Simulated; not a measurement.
# Te as a substitutional atom in several crystals

Calculated with a plane-wave PAW code (scalar-relativistic, PAW set soft_2), not measured. Atoms are relaxed in small periodic supercells at the host's cell. Formation energies are those of the neutral defect, with atoms from and to the elements' standard states and no corrections; they are left out where an element with a U changes, an open 4f shell is known to end too high at times, atoms moved far or the cell holds a carrier in a band. Distances are those to the atoms of the nearest element, out to 1.25 times the shortest (mean and range); atoms of other elements can lie among them. They are left out where the atom moved off its site or the cell is too small to hold the shell. Moments under 0.05 μB aren't shown.

| host | gap of the host (eV) | method | host atoms | formation energy (eV) | nearest element, host → defect (Å) | notes |
| --- | --- | --- | --- | --- | --- | --- |
| ZrSiO4 (group 141), on O | 4.6 | PBE | 36 | – | – | a b |
| MgO (group 225), on O | 4.5 | PBE | 32 | 12.18 | 6 Mg: 2.13 → 2.39 | a |
| AlN (group 186), on N | 4.1 | PBEsol | 36 | – | 4 Al: 1.89 → 2.41 (2.40 to 2.44) | a d |
| HfO2 (group 14), on O | 4.0 | PBE | 24 | 12.67 | – | c |
| AlN (group 186), on N | 4.0 | PBE | 36 | – | 4 Al: 1.91 → 2.44 (2.42 to 2.48) | a d |
| HfO2 (group 14), on O | 4.0 | PBEsol | 24 | ? | – | c |
| ZrO2 (group 14), on O | 3.6 | PBE | 24 | – | – | b c |
| ZrO2 (group 14), on O | 3.6 | PBEsol | 24 | – | – | b c |

Notes: a, atoms kept the symmetry of the start, so a distorted state could lie lower; b, atoms moved by 0.8 Å or more, so the name tells the start and not the end, and no energy is given; c, one start alone; d, the neutral cell holds a carrier in a band of the host.

Task: Fill in the withheld row.

Result: formation energy (eV): 12.97.

Caveats: small cells.

Timing: 39 of the runs behind this took 0.51 s to 2.2 min of wall time each (median 15 s), on 8 threads of various Arm Neoverse processors. Of these: PBE single point (5 runs, 24 to 36 atoms), 1.6 to 7 s each; PBEsol single point (3 runs, 24 to 36 atoms), 1.5 to 4.7 s each; PBE cell relaxation (6 runs, 2 to 12 atoms), 1.4 to 34 s each; PBEsol relaxation (4 runs, 24 to 36 atoms), 18 to 93 s each; PBEsol phonon run (2 runs), 6.7 s to 1.8 min each; PBE phonon run (2 runs), 6.7 s to 2.2 min each. This isn't a like-for-like benchmark. The machines were shared, and the program was a development build.
